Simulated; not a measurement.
Cs2O: what symmetry allows forces and stress to be

```
CELL_PARAMETERS angstrom
1.98642 1.35428 6.52918
-1.98642 1.35428 6.52918
0.00000 -2.09936 6.41094
ATOMIC_POSITIONS crystal
Cs 0.27111 0.27111 0.25189
Cs 0.72317 0.72317 0.75897
O 0.00572 0.00572 0.98915
```

Method: DFT PBE, scalar-relativistic, plane waves, PAW.

Plane waves to 420 eV, a k mesh through Γ of 9×9×9 on the computed 3-atom cell and Gaussian smearing (0.02 eV); no spin polarisation.

This distorted cell has space group Cm, with 2 operations.

Q: Without a calculation: in which directions can each atom feel a force?

A: A force must be left unchanged by every operation that keeps its atom in place, so it lies in the space that those operations leave fixed. Atoms that the group maps onto each other feel forces of one size.
```json
{"atom": "Cs1", "site symmetry": "m", "operations at the site": "2", "equivalent to atom": "1", "allowed force (Cartesian)": "in the plane normal to (1.00, 0.00, 0.00)"}
{"atom": "Cs2", "site symmetry": "m", "operations at the site": "2", "equivalent to atom": "2", "allowed force (Cartesian)": "in the plane normal to (1.00, 0.00, 0.00)"}
{"atom": "O3", "site symmetry": "m", "operations at the site": "2", "equivalent to atom": "3", "allowed force (Cartesian)": "in the plane normal to (1.00, 0.00, 0.00)"}
```

That leaves 6 independent force components of 9, tied by 2 conditions that the forces sum to zero, so 4 remain. A relaxation in this cell that keeps the symmetry moves the atoms in these directions alone.

Q: And the stress tensor?

A: It must be invariant under the point group, which leaves 4 independent components: xz, xy vanish.

Q: Do the computed values obey this?

A: Yes. Forces (eV/Å):
```
Cs1  0.000  0.234 -1.581
Cs2  0.000 -0.006  1.611
O3   0.000 -0.228 -0.031
```

Stress (GPa, compression positive, xx yy zz yz xz xy): 8.42 8.54 8.32 -0.37 0.00 0.00. The program imposes the same operations on density, forces and stress, so this confirms the analysis and is no independent test of the calculation.

Timing: the PBE single point behind this (3 atoms in its input) took 24 s (wall time) on one thread (processor not recorded). The program was a development build.
